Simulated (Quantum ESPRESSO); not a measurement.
ScF3 under changes of volume

One of the cells (16.150 Å³/atom); the others are scaled copies at fixed shape and fractional positions:

```
Sc F
1.0
     4.01245    0.00000    0.00000
     0.00000    4.01245    0.00000
     0.00000    0.00000    4.01245
Sc F
1 3
Cartesian
  0.0000 0.0000 0.0000
  0.0000 0.0000 2.0062
  0.0000 2.0062 0.0000
  2.0062 0.0000 0.0000
```

| Property | Result |
| --- | --- |
| Program | Quantum ESPRESSO 7.5 |
| Functional | rev-vdW-DF2 |
| Potentials or basis | PseudoDojo 0.4.1 SR PBE standard |
| Cutoff | 1143 eV |
| Density cutoff | 4572 eV |
| k mesh | 7 × 7 × 7 |
| Occupations | fermi-dirac, width 0.05 eV |
| Spin | no spin polarisation |

```csv
volume (Å³/atom),energy over the lowest point (meV/atom),pressure (GPa),gap on the mesh (eV)
15.181,?,?,?
15.504,20.43,6.8,6.63
15.827,9.18,4.4,6.52
16.150,2.52,2.2,6.41
16.473,0.00,0.3,6.31
16.796,1.19,-1.5,6.20
17.119,5.73,-3.0,6.10
```

**Question.** What does the run at 15.181 Å³/atom give?

**Answer.** Energy over the lowest point 36.80 meV/atom; pressure 9.5 GPa; gap on the mesh 6.74 eV.

Worked out: A Birch-Murnaghan fit of order 3 (a polynomial in V^(-2/3)) to the other rows has its minimum at 16.53 Å³/atom with B0 = V·E''(V) = 93 GPa and B' = 4.4. It gives 36.80 meV/atom at 15.181 Å³/atom, against the run's 36.80, and -dE/dV = 9.5 GPa, against 9.5. A straight line through the other rows of the gap, of slope -5.35 eV per unit of ln V, extrapolates to 6.74 eV, against the run's 6.74.

Energies are extrapolated to zero smearing.

Caveats: the potentials were made for another functional, which shifts forces and pressure; an odd mesh through Γ misses points on the zone boundary, where band edges often lie.

Timing: 7 timed runs behind this (rev-vdW-DF2 single point; inputs of 4 atoms) took 97 s to 1.8 min of wall time each (median 1.7 min), on one thread of Arm Neoverse V1. Launch command: `OMP_NUM_THREADS=1 pw.x -in pw.in > pw.out`. The hosts were shared, so the times are rough.
